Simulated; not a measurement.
BaSi2, DFT, PBEsol, PAW with the program's default frozen-core files, scalar-relativistic, run on 1 thread of Intel(R) Xeon(R) Platinum 8488C (Sapphire Rapids) on a shared host.

The geometry is COD entry 1529990, unchecked; take it as a test cell. The listed cell was then made from it by scaling, straining or moving an atom.

Command: `dft run input.yaml --threads 1 --pin off --max-ram 4096MiB --backend cpu --events-out ev --progress --plain --runs-dir out`

```yaml
crystal:
  lattice:
    - [4.3605353701, 0.0, 0.0]
    - [-2.180267685, 3.7763344046, 0.0]
    - [0.0, 0.0, 4.7975829159]
  atoms:
    - { symbol: Ba, position: [0.0, 0.0, 0.0] }
    - { symbol: Si, position: [0.3333333333, 0.6666666667, 0.5] }
    - { symbol: Si, position: [0.6666666667, 0.3333333333, 0.5] }
kpoints:
  mp_grid: { grid: [9, 9, 7] }
scf:
  occupations: { method: fermi_dirac, width: 0.05 }
hamiltonian:
  xc: pbesol
  pseudopotentials: { kind: paw }
output:
  forces: true
  stress: true
  eigenvalues: true
  efg: { contact_densities: true }
```

(1) How large is the problem that the program sets up?

(2) About how long does it take, and how much memory does it use?

(3) And the same cell and mesh by crystal-made all-electron datasets, asked for forces, stress, eigenvalues, efg, on the same hardware?

## Answers

(1) 48 irreducible k-points, 1559 plane waves at Γ, 13 bands.

(2) 7 s of wall time for 6 SCF iterations, with a peak of 0.45 GiB. Times on shared machines scatter by tens of per cent.

(3) 12 s, peak memory 0.48 GiB.
